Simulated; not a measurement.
**Debugging a calculation of PtRh**

Intended: PtRh, PBE, plane waves and PAW. The input:

```yaml
crystal:
  lattice:
    - [1.370260657, 0.7911203592, 4.4762400203]
    - [-1.370260657, 0.7911203592, 4.4762400203]
    - [0.0, -1.5822407183, 4.4762400203]
  atoms:
    - { symbol: Rh, position: [0.5, 0.5, 0.5] }
    - { symbol: Pt, position: [0.0, 0.0, 0.0] }
basis:
  ecutwfc: 90
kpoints:
  mp_grid: { grid: [18, 18, 18] }
hamiltonian:
  xc: pbe
scf:
  occupations: { method: gaussian, width: 0.1 }
output:
  forces: true
  stress: true
  eigenvalues: true
```

From the log (HF is the Harris–Foulkes energy, dr2 the density residual in eV):

```text
Pseudopotential: Pt, paw, valence charge 18, recommended cutoff 420 eV (normal)
Crystal: 2 atoms, lattice volume = 29.115 Å³
Basis set: ecut = 90 eV, 61 PW (Γ), exchange–correlation on 30×30×30 points (8 copies of the dense FFT grid, shifted against one another)
Bands: 22, of which v1, the nominal top of the filled ones, is band 18 counted from 1 (17 counted from 0)
Symmetry: 12 space group operations
Space group: R-3m (ITA 166), of the structure as read, at distance tolerance 3.1e-5 Å
k-points: 580 of 5832
Initial density: superposition of atomic densities, corrected by the library's trained network
SCF iter   1: HF=-18569.447158 eV  Δρ=1.20e0  dr2=3.51e2
SCF iter   2: HF=-18455.352645 eV  Δρ=8.45e-1  dr2=1.78e2
SCF iter   3: HF=-18333.494180 eV  Δρ=8.09e-2  dr2=1.87e0
SCF iter   4: HF=-18332.950250 eV  Δρ=1.75e-2  dr2=1.14e-1
   ...
SCF iter   8: HF=-18332.923053 eV  Δρ=1.54e-4  dr2=5.45e-6
SCF iter   9: HF=-18332.919854 eV  Δρ=4.59e-5  dr2=3.66e-7
SCF iter  10: F=-18332.919853 eV  HF=-18332.919853 eV  Δρ=8.12e-6  dr2=1.31e-8
SCF 1 converged in 10 iterations: F = -18332.919853 eV  dr2 = 1.31e-8
SCF converged after 10 iterations
Free energy (F): -18332.919853 eV
E sigma→0 (E₀):  -18332.915235 eV
Entropy (-TS):   -0.009237 eV (-4.619 meV/atom)
Fermi energy:    30.934034 eV
--- Forces (eV/Å), atoms counted from 1 ---
  atom   1  Rh     0.00000000     0.00000000     0.00000000
  atom   2  Pt    -0.00000000     0.00000000     0.00000000
--- Stress (GPa, compression-positive) ---
     -412.809359       0.000000       0.000000
        0.000000    -412.809359       0.000000
        0.000000       0.000000    -408.729040
  P = ⅓ Tr σ = -411.4493 GPa (-4114.493 kbar)
```

**Question.** The run finished without an error. What is wrong all the same?

**Answer.** The fault is a cutoff far under the potentials' need. The plane waves can't represent the pseudo-wavefunctions. The cure is the recommended cutoff.

Mended input, as a difference:

```diff
 basis:
-  ecutwfc: 90
+  ecutwfc: 420
```

The mended run converges, with a pressure of 5.27 GPa, no gap. The faulty run's energy lay 296 eV per atom higher.

Cost: of two timed runs behind this (PBE single point; inputs of 2 atoms), the shorter took 3.4 s of wall time and the longer 8.1 s, on 2 threads (processor not recorded). The program was a development build.
